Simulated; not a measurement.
Crystal: GaNi.

```
Ga Ni
1.0
     2.88600    0.00000    0.00000
     0.00000    2.88600    0.00000
     0.00000    0.00000    2.88600
Ga Ni
1 1
Direct
  0.00000 0.00000 0.00000
  0.50000 0.50000 0.50000
```

Base run:

```yaml
Program: an electronic-structure code
Functional: LDA
Potentials_or_basis: all-electron LAPW, scalar-relativistic
Cutoff: 307 eV (chosen from the basis error)
Basis_error_allowed: 0.001 eV/atom
k_mesh: 9 × 9 × 9
Occupations: gaussian, width 0.1 eV
Spin: collinear spin, ferromagnetic start
Starting_moments: "[0.0, 1.0] μB"
```

Its results: band gap on the k mesh none (metal or under the smearing width); pressure -8.0 GPa; net moment 0.00 μB per cell.

The run is repeated on the same cell with these changes: functional from LDA to PBE; occupations from gaussian, width 0.1 eV to gaussian, width 0.05 eV. What comes out?

Band gap on the k mesh none (metal or under the smearing width); pressure 5.6 GPa; net moment 0.00 μB per cell.

Caveats: the starting moments weren't kept.

Wall times with 2 atoms in the input: LDA single point, 11 s; PBE single point, 13 s. They ran on 2 threads of Arm Neoverse V1. This isn't a like-for-like benchmark. The hosts were shared, and the program was a development build.
